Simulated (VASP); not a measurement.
# Mg3Sb2 (P-3m1) in VASP: notebook, part 2 of 2

VASP 6.6.1. Earlier steps stand in the parts before.

### Step 4. Relaxation of cell and atoms, PBE

INCAR

```
PREC = Accurate
ENCUT = 580
EDIFF = 1E-6
ISMEAR = -1
SIGMA = 0.05
LREAL = False
LASPH = True
NELM = 80
ALGO = Normal
ISIF = 3
LWAVE = False
LCHARG = False
GGA = PE
IBRION = 2
NSW = 60
EDIFFG = -0.02
```

KPOINTS

```
regular mesh
0
Gamma
  7 7 4
```

POSCAR

```
Mg3Sb2
1.0
    4.5820000000      0.0000000000      0.0000000000
   -2.2910000000      3.9681284001      0.0000000000
    0.0000000000      0.0000000000      7.2440000000
Sb Mg
2 3
Direct
    0.6666666667      0.3333333333      0.7650000000
    0.3333333333      0.6666666667      0.2350000000
    0.0000000000      0.0000000000      0.0000000000
    0.6666666667      0.3333333333      0.3700000000
    0.3333333333      0.6666666667      0.6300000000
```

Potentials or basis: VASP PAW PBE potentials, release 54 (Sb, Mg).

Started as:

```console
$ cat potpaw_PBE.54/Sb/POTCAR potpaw_PBE.54/Mg/POTCAR > POTCAR
$ mpirun -np 1 vasp_std > vasp.out
```

OUTCAR:

```text
PREC = Accurate
   ENCUT = 580
   EDIFF = 1E-6
   ISMEAR = -1
   LREAL = False
   LASPH = True
   NELM = 80
   ISIF = 3
   GGA = PE
   IBRION = 2
   NSW = 60
   EDIFFG = -0.02

 ion  position               nearest neighbor table
   1  0.667  0.333  0.765-   5 2.82   5 2.82   5 2.82   4 2.86   3 3.15   3 3.15   3 3.15
   2  0.333  0.667  0.235-   4 2.82   4 2.82   4 2.82   5 2.86   3 3.15   3 3.15   3 3.15
   3  0.000  0.000  0.000-   1 3.15   2 3.15   2 3.15   1 3.15   1 3.15   2 3.15
   4  0.667  0.333  0.370-   2 2.82   2 2.82   2 2.82   1 2.86   5 3.25   5 3.25   5 3.25
   5  0.333  0.667  0.630-   1 2.82   1 2.82   1 2.82   2 2.86   4 3.25   4 3.25   4 3.25

  LATTYP: Found a hexagonal cell.
 ALAT       =     4.5820000000
 C/A-ratio  =     1.5809690092

  Lattice vectors:

 A1 = (   4.5820000000,   0.0000000000,   0.0000000000)
 A2 = (  -2.2910000000,   3.9681284001,   0.0000000000)
 A3 = (   0.0000000000,   0.0000000000,   7.2440000000)

Analysis of symmetry for initial positions (statically):
=====================================================================
 Subroutine PRICEL returns:
 Original cell was already a primitive cell.

 Routine SETGRP: Setting up the symmetry group for a
 hexagonal supercell.

 Subroutine GETGRP returns: Found 12 space group operations
 (whereof 12 operations were pure point group operations)
 out of a pool of 24 trial point group operations.

The static configuration has the point symmetry D_3d.

Analysis of symmetry for dynamics (positions and initial velocities):
[... 365 lines left out ...]
  ext. energy  EPLUGINS =         0.00000000
  ---------------------------------------------------
  free energy    TOTEN  =       -14.64386609 eV

  energy without entropy =      -14.64278146  energy(sigma->0) =      -14.64332377

 E-fermi :   4.3919     XC(G=0):  -8.7331

 val. band max:        4.3400142050   @ k =   0.0000   0.0000   0.0000
 cond. band min:       4.5401874235   @ k =   0.0000   0.4286   0.2500
 fundamental gap:      0.2001732185
 Fermi energy:         4.3919252327

 k-point     1 :       0.0000    0.0000    0.0000
  band No.  band energies     occupation
      1      -5.8863      2.00000
      2      -4.6734      2.00000
      3      -0.5215      2.00000
      4       3.2688      2.00000
      5       3.2688      2.00000
      6       3.9576      1.99966
      7       3.9576      1.99966
      8       4.3400      1.47701
      9       5.3524      0.00000
     10       5.5331      0.00000
     11       7.3797      0.00000
     12       7.3797      0.00000
[... 331 lines left out ...]
 k-point    24 :       0.4286   -0.0000    0.5000
  band No.  band energies     occupation
      1      -4.6867      2.00000
      2      -4.6163      2.00000
      3      -0.3962      2.00000
      4      -0.0625      2.00000
      5       2.5526      2.00000
      6       2.6024      2.00000
      7       2.7726      2.00000
      8       2.8151      2.00000
      9       4.7721      0.00100
     10       5.7472      0.00000
     11       6.1669      0.00000
     12       6.6860      0.00000

 [... further k-points ...]

------------------------ aborting loop because EDIFF is reached ----------------------------------------

  FORCE on cell =-STRESS in cart. coord.  units (eV):
  Direction    XX          YY          ZZ          XY          YZ          ZX
  --------------------------------------------------------------------------------------
  -------------------------------------------------------------------------------------
  Total        0.0451434      0.0451434     -0.0998922      0.0000000      0.0000000     -0.0000000
  in kB        0.5432784      0.5432784     -1.2021533      0.0000000      0.0000000     -0.0000000
  external PRESSURE =      -0.0385322 kB  Pullay stress =       0.0000000 kB
[... 20 lines left out ...]
  FREE ENERGIE OF THE ION-ELECTRON SYSTEM (eV)
  ---------------------------------------------------
  free  energy   TOTEN  =       -14.6438660888 eV

  energy  without entropy=      -14.6427814584  energy(sigma->0) =      -14.64332377

 reached required accuracy - stopping structural energy minimisation
```

OSZICAR:

```text
N       E                     dE             d eps       ncg     rms          rms(c)
DAV:   1     0.544659272788E+02    0.54466E+02   -0.56005E+03   672   0.111E+03
DAV:   2    -0.105064989344E+02   -0.64972E+02   -0.59381E+02   824   0.140E+02
DAV:   3    -0.151261592123E+02   -0.46197E+01   -0.44679E+01   888   0.407E+01
[... 45 lines left out ...]
DAV:   1    -0.146443082966E+02   -0.16541E-02   -0.40667E-02   732   0.120E+00    0.817E-02
DAV:   2    -0.146440610676E+02    0.24723E-03   -0.14809E-03   788   0.237E-01    0.500E-02
DAV:   3    -0.146438647032E+02    0.19636E-03   -0.50963E-04   800   0.117E-01    0.730E-03
DAV:   4    -0.146438663469E+02   -0.16437E-05   -0.28592E-05   752   0.333E-02    0.596E-03
DAV:   5    -0.146438660888E+02    0.25815E-06   -0.47476E-07   440   0.520E-03
   6 F= -.14643866E+02 E0= -.14643324E+02  d E =-.121199E-02
```

CONTCAR:

```text
Mg3Sb2
   1.00000000000000
     4.5948482163884998    0.0000000000000000    0.0000000000000000
    -2.2974241081942499    3.9792552818854356    0.0000000000000000
     0.0000000000000000   -0.0000000000000000    7.2813084567370172
  Sb              Mg
     2     3
Direct
     0.6666666667000030    0.3333333332999970    0.7743529341220281
     0.3333333332999970    0.6666666667000030    0.2256470658779720
     1.0000000000000000    0.0000000000000000    1.0000000000000000
     0.6666666667000030    0.3333333332999970    0.3676925009834470
     0.3333333332999970    0.6666666667000030    0.6323074990165529

  0.00000000E+00  0.00000000E+00  0.00000000E+00
  0.00000000E+00  0.00000000E+00  0.00000000E+00
  0.00000000E+00  0.00000000E+00  0.00000000E+00
  0.00000000E+00  0.00000000E+00  0.00000000E+00
  0.00000000E+00  0.00000000E+00  0.00000000E+00
```

Run time: 95 s. Hardware: 1 thread of Intel Xeon 6975P-C (Granite Rapids), shared host; peak memory 0.31 GiB.

What came out:

```
Free energy                            : -14.6439 eV
Relaxed volume                         : 26.63 Å³/atom
Relaxed cell                           : a = 4.595 Å, b = 4.595 Å, c = 7.281 Å, α = 90.00°, β = 90.00°, γ = 120.00°
Space group after relaxing (to 0.05 Å) : P-3m1 (No. 164)
Energy gained by relaxing              : 7.9 meV/atom
Ionic steps                            : 6
Pressure after relaxing                : 0.0 GPa
Largest force after relaxing           : 0.009 eV/Å
Band gap on the k mesh                 : 0.20 eV, indirect (least direct gap 1.01 eV)
```

Forces in eV/Å, atoms in the order of the input:
```
Sb   0.000  0.000  0.008
Sb   0.000  0.000 -0.008
Mg   0.000  0.000  0.000
Mg   0.000  0.000  0.009
Mg   0.000  0.000 -0.009
```

The path:
| step | energy change (eV) | largest force (eV/Å) | pressure (GPa) | volume (Å³) |
| --- | --- | --- | --- | --- |
| 1 | 0.0000 | 0.4975 | 0.96 | 131.71 |
| 2 | -0.0266 | 0.2449 | -0.25 | 134.72 |
| 3 | -0.0275 | 0.1932 | -0.50 | 135.42 |
| 4 | -0.0349 | 0.1240 | -0.24 | 134.32 |
| 5 | -0.0384 | 0.0357 | 0.10 | 132.95 |
| 6 | -0.0396 | 0.0087 | 0.00 | 133.13 |

Final structure:
```
Sb Mg
1.0
     4.59485    0.00000    0.00000
    -2.29742    3.97926    0.00000
     0.00000    0.00000    7.28131
Sb Mg
2 3
Direct
  0.66667 0.33333 0.77435
  0.33333 0.66667 0.22565
  0.00000 0.00000 0.00000
  0.66667 0.33333 0.36769
  0.33333 0.66667 0.63231
```

Caveat: spin-orbit coupling is left out, which moves the levels of the heavy elements; an odd mesh through Γ misses points on the zone boundary, where band edges often lie. Zero-point motion and thermal expansion aren't in these numbers.

### Step 5. Single point, PBE

INCAR

```
PREC = Accurate ; ENCUT = 520
EDIFF = 1E-6 ; ISMEAR = 0
SIGMA = 0.012 ; LREAL = F
LASPH = T ; NELM = 60
ALGO = Fast ; ISIF = 2
LWAVE = F ; LCHARG = F
GGA = PE ; NBANDS = 16
```

KPOINTS

```
Automatic mesh
0
Gamma
  7 7 4
```

POSCAR is that of step 4.

Potentials or basis: VASP PAW PBE potentials, release 64 (Sb, Mg).

Started as:

```console
$ cat potpaw_PBE.64/Sb/POTCAR potpaw_PBE.64/Mg/POTCAR > POTCAR
$ mpirun -np 1 vasp_std > vasp.out
```

Wall time 38 s (1 thread of Intel Xeon Platinum 8488C (Sapphire Rapids), shared host); peak memory 0.27 GiB.

It converged, with:

```
Free energy            : -14.6039 eV
Pressure               : 1.0 GPa
Largest force          : 0.497 eV/Å
Band gap on the k mesh : 0.34 eV, indirect (least direct gap 1.17 eV)
```

Forces on the atoms (eV/Å):
```
Sb   0.000  0.000  0.497
Sb   0.000  0.000 -0.497
Mg   0.000  0.000  0.000
Mg   0.000  0.000 -0.152
Mg   0.000  0.000  0.152
```

Stress tensor (GPa, compression positive):
```
0.72 0.00 0.00
0.00 0.72 0.00
0.00 0.00 1.43
```

Levels at points of the mesh, in eV from the valence-band top:
```csv
k point,band 6,band 7,band 8,band 9,band 10,band 11
"(0.00, 0.00, 0.00)",-0.32,-0.32,0.00,1.17,1.34,3.14
"(0.00, 0.00, 0.50)",-0.77,-0.60,-0.60,1.87,1.95,2.83
```

Caveat: spin-orbit coupling is left out, which moves the levels of the heavy elements; an odd mesh through Γ misses points on the zone boundary, where band edges often lie.

### Step 6. Overview

```tsv
task	potentials or basis	cell	cutoff (eV)	smearing	gap on the mesh (eV)	pressure (GPa)	relaxed volume (Å³/atom)	largest force (eV/Å)
single point	VASP PAW PBE potentials, release 64 (Sb, Mg)	as given	520	gaussian 0.015 eV	0.34	1.0	-	0.50
relaxation of cell and atoms	VASP PAW PBE potentials, release 54 (Sb, Mg)	relaxed	600	fermi-dirac 0.05 eV	0.20	0.0	26.63	0.01
relaxation of cell and atoms	VASP PAW PBE potentials, release 54 (Sb, Mg)	relaxed	580	fermi-dirac 0.05 eV	0.20	0.0	26.63	0.01
single point	VASP PAW PBE potentials, release 64 (Sb, Mg)	as given	520	gaussian 0.012 eV	0.34	1.0	-	0.50
```

Alike in all rows: level PBE; no spin polarisation; k mesh 7 × 7 × 4.

Caveats: spin-orbit coupling is left out, which moves the levels of the heavy elements; an odd mesh through Γ misses points on the zone boundary, where band edges often lie.

Total energies depend on the potentials used, so only differences within one code and one set of settings carry meaning.
